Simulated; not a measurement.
## RbTh₃F₁₃ — ⁸⁵Rb nuclear quadrupole resonance

Cell: a refined structure from the COD, ions relaxed with PBE at fixed cell.

Space group Pmc2_1 (No. 26); a = 8.1805, b = 7.4378, c = 8.6594 Å.

| site | Wyckoff | site symmetry | x | y | z |
| --- | --- | --- | --- | --- | --- |
| Rb | 2a | m.. | 0.0000 | 0.3954 | 0.2194 |
| Th3 | 2b | m.. | 0.5000 | 0.6082 | 0.4129 |
| Th5 | 4c | 1 | 0.7534 | 0.8968 | 0.0782 |
| F9 | 2a | m.. | 0.0000 | 0.0643 | 0.0647 |
| F11 | 2b | m.. | 0.5000 | 0.8632 | 0.2354 |
| F13 | 4c | 1 | 0.7578 | 0.6758 | 0.2696 |
| F17 | 4c | 1 | 0.8043 | 0.9509 | 0.8160 |
| F21 | 2b | m.. | 0.5000 | 0.8994 | 0.9540 |
| F23 | 2a | m.. | 0.0000 | 0.7266 | 0.0446 |
| F25 | 4c | 1 | 0.6741 | 0.1966 | 0.0493 |
| F29 | 4c | 1 | 0.3032 | 0.3867 | 0.4556 |
| F33 | 2b | m.. | 0.5000 | 0.5325 | 0.6775 |

One atom of each set is listed.

All values are calculated (DFT, PBE, plane waves and PAW, scalar-relativistic, 420 eV cutoff, Γ-centred 3×3×3 k-points, Fermi–Dirac smearing 0.02 eV), not measured.

⁸⁵Rb: I = 5/2, Q = 276.0 mb (year-2017 value). Static lattice, zero field.

Problem. Predict the zero-field ⁸⁵Rb lines of each site.

Solution. For I = 5/2 and η = 0 the lines are 3|C_Q|/20 and twice that; η pulls their ratio below 2.

```
site  atoms  V_zz (10²¹ V/m²)  C_Q (MHz)     η  line frequencies (MHz)
  Rb      2             -3.91      -26.1  0.45              4.69, 7.55
```

Problem. And for Rb-87 (I = 3/2, Q = 133.5 mb) on Rb?

Solution. C_Q scales with Q to -12.6 MHz, with lines at 6.52 MHz.

Without spin–orbit coupling (the program notes it for Rb) the gradients can shift by some per cent, and by up to a factor of two, as the program warns.

Run time: a run of the calculation behind this (34 atoms in its input) took 8.7 min (wall time) on one thread of Arm Neoverse V1. Command: `dft run input.yaml --threads 1 --pin off --max-ram 3072MiB --backend cpu --events-out ev --progress --plain --runs-dir out`. The host was shared, so the time is rough. The program was a development build.
